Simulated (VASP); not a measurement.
The system is LuSi2Rh2.

```xyz
5
Lattice="-2.0025 2.0025 4.9150 2.0025 -2.0025 4.9150 2.0025 2.0025 -4.9150" Properties=species:S:1:pos:R:3 pbc="T T T"
Lu    0.0000    0.0000    0.0000
Rh    2.0025    0.0000    2.4575
Rh    0.0000    2.0025    2.4575
Si    0.0000    0.0000    6.2715
Si    0.0000    0.0000    3.5585
```

| Item | Value |
| --- | --- |
| Program | VASP 6.6.1 |
| Task | single point |
| Functional | PBE |
| Potentials or basis | VASP PAW PBE potentials, release 64 (Lu, Rh_pv, Si) |
| Cutoff | 520 eV |
| k mesh | 9 × 9 × 9 |
| Occupations | fermi-dirac, width 0.05 eV |
| Spin | no spin polarisation |

On this cell: pressure 12.1 GPa; largest force 3.446 eV/Å; band gap on the k mesh none (metal or under the smearing width).

The same run follows on a disturbed copy (atoms moved at random, drawn with an rms of 0.05 Å):

```
CELL_PARAMETERS angstrom
-2.00250 2.00250 4.91500
2.00250 -2.00250 4.91500
2.00250 2.00250 -4.91500
ATOMIC_POSITIONS crystal
Lu 0.99271 0.98639 0.98966
Rh 0.24184 0.74666 0.48533
Rh 0.74752 0.25679 0.49640
Si 0.64472 0.64649 0.01213
Si 0.36688 0.36368 0.00404
```

Q: What does the disturbed cell give?

A: The energy (extrapolated to zero smearing) moves by +16.5 meV/atom; pressure 12.7 GPa; largest force 3.602 eV/Å; band gap on the k mesh none (metal or under the smearing width).

Forces on the atoms (eV/Å):
```
Lu   0.151  0.049  0.545
Rh   0.555  0.910 -0.108
Rh  -0.104  0.454 -0.478
Si  -0.293 -0.822 -3.495
Si  -0.309 -0.592  3.536
```

Stress tensor (GPa, compression positive):
```
13.39 -0.04 -0.18
-0.04 14.98  0.49
-0.18  0.49  9.69
```

Caveats: forces of over 1 eV/Å show positions far from the minimum, so gaps and moduli don't describe the material at rest (some runs).

Run times: of two timed runs behind this (PBE single point; inputs of 5 atoms), the shorter took 4.4 min of wall time and the longer 21 min, on one MPI rank of Intel Xeon 6975P-C (Granite Rapids). Launch command: `mpirun -np 1 vasp_std > vasp.out`. The hosts were shared with other jobs, which can slow a run.
